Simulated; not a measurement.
Crystal: VRu.

```
CELL_PARAMETERS angstrom
2.99000 0.00000 0.00000
0.00000 2.99000 0.00000
0.00000 0.00000 2.99000
ATOMIC_POSITIONS crystal
Ru 0.00000 0.00000 0.00000
V 0.50000 0.50000 0.50000
```

Program: an electronic-structure code. Alike in all runs: potentials or basis all-electron LAPW, scalar-relativistic; spin collinear, ferromagnetic start; cell as given; k mesh 9 × 9 × 9; smearing fermi-dirac 0.05 eV; basis error allowed 0.001 eV/atom.

Question: Order these runs on this cell by their pressure, lowest first.
A. level PBEsol; cutoff (eV) 280
B. level LDA; cutoff (eV) 280
C. level r2SCAN; cutoff (eV) 281

Answer: B (-11.1 GPa), A (-4.7 GPa), C (1.8 GPa).

Not every run made on this cell is shown here.

Timing: 3 timed runs behind this (inputs of 2 atoms) took 17 to 68 s of wall time each, on 2 threads of Arm Neoverse V1. The hosts were shared, and the program was a development build.
